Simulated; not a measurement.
# Vibrational response of ZrPbO3 at 18 GPa

The calculation used DFT PBE, scalar-relativistic, plane waves, PAW. Cutoff 420 eV, 8×8×8 k-points (Γ-centred), fixed occupations. No spin polarisation. Phonons by linear response, acoustic sum rule imposed.

The cell, relaxed at 18 GPa:
```
Zr Pb O
1.0
     4.05717    0.00000    0.00000
     0.00000    4.05717    0.00000
     0.00000    0.00000    4.05717
Zr Pb O
1 1 3
Direct
  0.00000 0.00000 0.00000
  0.50000 0.50000 0.50000
  0.50000 0.00000 0.00000
  0.00000 0.00000 0.50000
  0.00000 0.50000 0.00000
```

Spin–orbit coupling is left out, which matters for heavy elements. Other phases may be more stable at this pressure. The run warned that the force constants aren't converged on this k mesh, so the frequencies and all that is formed from them are rough.

Optical modes at Γ (transverse, no macroscopic field); i marks an imaginary frequency:
```json
{"frequency (cm⁻¹)": "141i", "degeneracy": "3", "IR intensity of the level ((D/Å)²/amu)": "87.13"}
{"frequency (cm⁻¹)": "50i", "degeneracy": "3", "IR intensity of the level ((D/Å)²/amu)": "0.00"}
{"frequency (cm⁻¹)": "136", "degeneracy": "3", "IR intensity of the level ((D/Å)²/amu)": "14.98"}
{"frequency (cm⁻¹)": "650", "degeneracy": "3", "IR intensity of the level ((D/Å)²/amu)": "86.72"}
```

6 of the 12 optical modes are unstable, so the structure is a saddle point of the energy and would distort without enlarging its cell.

```json
{"Electronic dielectric constant ε∞ (principal values)": "6.78", "Refractive index √ε∞, mean": "2.60", "Kohn–Sham gap on the mesh": "2.47 eV", "Cost": "79 s on 1 thread of AMD EPYC 9R45 96-Core Processor (Zen 5) (shared host), peak memory 1.6 GiB"}
```

Born effective charges (e):
```json
{"atom": "Zr (atom 1)", "Z*xx": "5.94", "Z*yy": "5.94", "Z*zz": "5.94", "mean": "5.94"}
{"atom": "Pb (atom 2)", "Z*xx": "3.94", "Z*yy": "3.94", "Z*zz": "3.94", "mean": "3.94"}
{"atom": "O (atom 3)", "Z*xx": "-4.87", "Z*yy": "-2.50", "Z*zz": "-2.50", "mean": "-3.29"}
```

Whether ZrPbO3 exists in this form wasn't checked.